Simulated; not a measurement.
The system is Li3Sb.

```xyz
4
Lattice="0.0000 3.2725 3.2725 3.2725 0.0000 3.2725 3.2725 3.2725 0.0000" Properties=species:S:1:pos:R:3 pbc="T T T"
Sb    0.0000    0.0000    0.0000
Li    1.6362    1.6362    1.6362
Li    4.9087    4.9087    4.9087
Li    3.2725    3.2725    3.2725
```

The cell comes from a database or a generator and needn't be the stable form of this composition.

Base run:

- Program: an electronic-structure code
- Functional: PBE0
- Potentials or basis: built-in PAW
- Cutoff: 420 eV (not typed: the program's choice for these potentials)
- k mesh: 6 × 6 × 6
- Occupations: fermi-dirac, width 0.05 eV
- Spin: no spin polarisation

Its results: band gap on the k mesh 1.81 eV, indirect (least direct gap 3.65 eV); pressure -0.5 GPa.

The run is repeated on the same cell with these changes: functional from PBE0 to HSE06. What comes out?

Band gap on the k mesh 1.20 eV, indirect (least direct gap 3.04 eV); pressure -0.5 GPa.

Caveats: spin-orbit coupling is left out, which moves the levels of the heavy elements; the PAW data sets come from PBE, with cores solved anew for the run's functional, which leaves a small shift of forces and pressure; the thresholds are loose for stress.

Wall time of the runs with 4 atoms in the input: PBE0 band structure, 83 s; HSE06 band structure, 83 s. They ran on one NVIDIA H100 GPU, with 2 threads of AMD EPYC 7R13 (Zen 3). The times give a sense of scale, and aren't a controlled comparison. The hosts were shared, and the program was a development build.
